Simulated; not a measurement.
Crystal: NaBi.

```
Bi Na
1.0
     3.40520    0.00000    0.00000
     0.00000    3.40520    0.00000
     0.00000    0.00000    4.86714
Bi Na
1 1
Direct
  0.00000 0.00000 0.00000
  0.50000 0.50000 0.50000
```

The cell is a database's computed one.

| Property | Result |
| --- | --- |
| Program | unnamed code |
| Task | relaxation of cell and atoms |
| Functional | BLYP |
| Potentials or basis | all-electron LAPW, scalar-relativistic |
| Basis error allowed | 0.001 eV/atom |
| k mesh | 8 × 8 × 6 |
| Occupations | fermi-dirac, width 0.05 eV |
| Spin | no spin polarisation |

At the start: volume 28.22 Å³/atom.

Problem. Where does the relaxation end?

Solution. Over 5 steps the energy falls by 19.1 meV/atom and the volume is 30.58 Å³/atom (+8.4 %); space group P4/mmm (No. 123, to 0.05 Å).

The path:
```tsv
step	energy change (eV)	largest force (eV/Å)	volume (Å³)
1	0.0000	0.0000	56.44
2	-0.0363	0.0000	60.01
3	-0.0381	0.0000	60.98
4	-0.0381	0.0000	61.15
5	-0.0381	0.0000	61.15
```

Final structure:
```
Bi Na
1.0
     3.52226    0.00000    0.00000
     0.00000    3.52226    0.00000
     0.00000    0.00000    4.92906
Bi Na
1 1
Direct
  0.00000 0.00000 0.00000
  0.50000 0.50000 0.50000
```

Run time: the BLYP cell relaxation behind this (2 atoms in its input) took 85 s of wall time on one thread of Intel Xeon at 2.5 GHz (Skylake/Cascade Lake), with a peak memory of 0.4 GiB. Launch command: `dft run input.yaml --threads 1 --pin off --max-ram 3072MiB --backend cpu --events-out ev --progress --plain --runs-dir out`. The host was shared, and the program was a development build.
